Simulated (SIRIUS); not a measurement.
**TiS2: single point with PBEsol**

TiS2:

```
CELL_PARAMETERS angstrom
3.41200 0.00000 0.00000
-1.70600 2.95488 0.00000
0.00000 0.00000 5.69500
ATOMIC_POSITIONS crystal
Ti 0.00000 0.00000 0.00000
S 0.66667 0.33333 0.75000
S 0.33333 0.66667 0.25000
```

- Program: SIRIUS 7.10.0
- Task: single point
- Functional: PBEsol
- Potentials or basis: PseudoDojo 0.4.1 PBEsol standard (scalar relativistic)
- Cutoff: 1152 eV
- Density cutoff: 4606 eV
- k mesh: 9 × 9 × 5
- Occupations: fermi-dirac, width 0.05 eV
- Spin: no spin polarisation
- Libxc names: ["XC_GGA_X_PBE_SOL", "XC_GGA_C_PBE_SOL"]
- Energy tol: 1e-08 Ha
- Density tol: 1e-06
- Mixer: anderson
- Mixing beta: 0.7
- Max scf: 100
- Radial cutoff for the potentials' integrals: 6.5 bohr

The pressure is -3.6 GPa, the largest force is 0.276 eV/Å and the band gap on the k mesh is none (metal or under the smearing width).

Forces in eV/Å, atoms in the order of the input:
```
Ti   0.000  0.000  0.000
S    0.000  0.000  0.276
S    0.000  0.000 -0.276
```

Stress tensor (GPa, compression positive):
```
-4.11  0.00  0.00
 0.00 -4.11  0.00
 0.00  0.00 -2.52
```

Run time: 2.7 min on 1 thread of Arm Neoverse V1 (shared host), peak memory 0.73 GiB.
